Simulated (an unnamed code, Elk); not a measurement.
**Core holes on Te in InTe**

```
CELL_PARAMETERS angstrom
0.00000 3.61000 3.61000
3.61000 0.00000 3.61000
3.61000 3.61000 0.00000
ATOMIC_POSITIONS crystal
In 0.00000 0.00000 0.00000
In 0.50000 0.50000 0.50000
Te 0.25000 0.25000 0.25000
Te 0.75000 0.75000 0.75000
```

The cell is entry 1537671 of the Crystallography Open Database, unrelaxed.

All numbers are LDA results (scalar-relativistic) from Elk 11.2.3 (with local patches), with a Γ-centred 6×6×6 k mesh, Fermi–Dirac smearing of 0.082 eV, R·Kmax = 7, lmax = 8, sphere radii In 2.80, Te 2.80 bohr, no spin polarisation. Methods: all-electron APW+lo with Dirac cores.

Spin–orbit coupling is left out of the bands (the Dirac cores keep it), which matters for the heavy atoms. Elk's basis wasn't converged run by run.

Part or all of an electron is taken from a core state of atom 3 (Te) and put into the lowest empty bands, so the cell stays neutral. The hole repeats at 5.1 Å and is shared by both spins, which makes its energy higher than that of a spin-polarised hole, most of all for deep s shells.

PAW puts the pressure of this cell at 7.48 GPa.

```
         hole  ground-state level below the Fermi level (eV)  ΔE per electron (eV)  level below the new Fermi level (eV)  valence charge drawn into the sphere (e)
0.50 in 3d5/2                                         550.50                559.29                                568.34                                         ?
1.00 in 3d5/2                                         550.50                568.43                                587.20                                     1.005
1.00 in 3d3/2                                         561.19                579.41                                598.46                                     1.006
```

Q: What belongs in the row "0.50 in 3d5/2", column "valence charge drawn into the sphere (e)"?

A: 0.524.

Q: Which two entries should agree by Slater's transition-state argument, and do they?

A: The level at half a hole and the energy of the whole hole: 568.34 against 568.43 eV, a difference of -0.09 eV. The whole hole costs 17.9 eV more than the depth of the ground-state level.

Q: What spin–orbit splitting do the two whole holes give?

A: 10.98 eV, against 10.69 eV between the ground-state levels.

Q: What does the unnamed code give on PAW files with a hole dataset, in the same cell and mesh (cutoff 420 eV, files made under PBE, valence without spin)?

A: 3d 572.09 eV. For p, d and f shells these are weighted means of the spin–orbit lines, which lie above the line of higher j. 

The f density of states in the atom's sphere (states/eV, from each run's Fermi level), which dipole absorption from the hole's shell reaches:

| E (eV) | ground state | whole hole |
| --- | --- | --- |
| -1.0 | 0.007 | 0.004 |
| -0.5 | 0.006 | 0.003 |
| 0.0 | 0.004 | 0.007 |
| 0.5 | 0.004 | 0.007 |
| 1.0 | 0.007 | 0.005 |
| 1.5 | 0.006 | 0.008 |
| 2.0 | 0.006 | 0.011 |
| 2.5 | 0.009 | 0.013 |
| 3.0 | 0.012 | 0.015 |
| 3.5 | 0.015 | 0.022 |
| 4.0 | 0.019 | 0.017 |
| 4.5 | 0.018 | 0.015 |
| 5.0 | 0.017 | 0.033 |
| 5.5 | 0.024 | 0.045 |
| 6.0 | 0.049 | 0.018 |
| 6.5 | 0.025 | 0.012 |
| 7.0 | 0.009 | 0.012 |
| 7.5 | 0.011 | 0.018 |
| 8.0 | 0.016 | 0.019 |
| 8.5 | 0.027 | 0.017 |
| 9.0 | 0.018 | 0.036 |
| 9.5 | 0.021 | 0.044 |

Wall times with 4 atoms in the input: unnamed code, 5.2 s, on one thread of Intel Xeon Platinum 8488C (Sapphire Rapids). Time covers all that its run computed. The hosts were shared with other jobs. The unnamed code was a development build.
